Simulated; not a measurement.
The system is FeI2.

```
I Fe
1.0
     4.04000    0.00000    0.00000
    -2.02000    3.49874    0.00000
     0.00000    0.00000    6.75000
I Fe
2 1
Direct
  0.66667 0.33333 0.75000
  0.33333 0.66667 0.25000
  0.00000 0.00000 0.00000
```

Base run:

- Program: an electronic-structure code
- Functional: PBEsol
- Potentials or basis: built-in PAW
- Cutoff: 420 eV (not typed: the program's choice for these potentials)
- k mesh: 8 × 8 × 4
- Occupations: fermi-dirac, width 0.05 eV
- Spin: collinear spin, ferromagnetic start
- Starting moments: [0.0, 0.0, 3.0] μB

Its results: band gap on the k mesh none (metal or under the smearing width); pressure -3.7 GPa; net moment 4.00 μB per cell; site moments I +0.16; Fe +3.47 μB; largest force 0.758 eV/Å.

Question: The run is repeated on the same cell with these changes: functional from PBEsol to HSE06; k mesh from 8 × 8 × 4 to 4 × 4 × 2. What comes out?

Answer: Band gap on the k mesh none (metal or under the smearing width); pressure -0.9 GPa; net moment 4.00 μB per cell; site moments I +0.12; Fe +3.66 μB; largest force 0.605 eV/Å.

Several settings changed at once, so the effect can't be laid on one alone.

Caveats: some runs use coarse meshes; spin-orbit coupling is left out, which moves the levels of the heavy elements; the cell's inner coordinates are idealised or old, which leaves forces on the atoms; this functional lacks dispersion, which binds the layers, so the pressure and a relaxed spacing across them are unreliable; the PAW data sets come from PBE, with cores solved anew for the run's functional, which leaves a small shift of forces and pressure; semilocal functionals often make such compounds metallic where correlation or magnetic order opens a gap, which also shifts bond lengths (some runs); the magnetic or orbital state may not be the lowest (some runs); the thresholds are loose for stress (some runs).

Wall times with 3 atoms in the input: PBEsol band structure, 34 s on 2 threads of Intel Xeon Platinum 8175M (Skylake/Cascade Lake); HSE06 band structure, 4.1 min on 2 threads of Intel Xeon Platinum 8488C (Sapphire Rapids). Launch command: `dft run input.yaml --threads 2 --pin off --max-ram 5632MiB --backend cpu --events-out ev --progress --plain --runs-dir out`. This isn't a like-for-like benchmark. The hosts were shared, so the times are rough. The program was a development build.
